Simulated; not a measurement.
Runs of the program on YC2. It takes space group I4/mmm (No. 139, tetragonal). The conventional cell has a = 3.677 Å, b = 3.677 Å, c = 6.188 Å, α = 90.00°, β = 90.00°, γ = 90.00°. Y (site symmetry 4/mmm) has 10 C at 2.44 to 2.68 Å as nearest neighbours. C (site symmetry 4mm) has 1 C at 1.30 Å as nearest neighbours.

```tsv
screening (1/Å)	gap on the mesh (eV)	pressure (GPa)	largest force (eV/Å)
0.1	none	-2.1	0.55
0.3	none	(c)	0.56
0.2	none	-2.0	0.57
0.15	none	-2.0	0.56
0.4	none	(b)	0.52
0.6	none	-1.1	(a)
```

Alike in all rows: task single point; level HSE06 form with a typed share of exact exchange; potentials or basis built-in PAW; no spin polarisation; cell as given; k mesh 5 × 5 × 5; cutoff (eV) 420; smearing fermi-dirac 0.05 eV; the mesh is coarse, so values aren't converged.

Question: Fill in the values left out.

Answer: (a) 0.39; (b) -1.5; (c) -1.8.

Caveats: all runs use coarse meshes; the PAW data sets come from PBE, with cores solved anew for the run's functional, which leaves a small shift of forces and pressure; the thresholds are loose for stress.

A k mesh can miss the band edges, and the runs leave out spin-orbit coupling on Y.

A gap of «none» marks a metal or a gap under the smearing width.

Time and hardware: 6 timed runs behind this (inputs of 3 atoms) took 11 to 13 s of wall time each (median 12 s), on 2 threads of Intel Xeon 6975P-C (Granite Rapids). Launch command: `dft run input.yaml --threads 2 --pin off --max-ram 5632MiB --backend cpu --events-out ev --progress --plain --runs-dir out`. The hosts were shared, so the times are rough. The program was a development build.
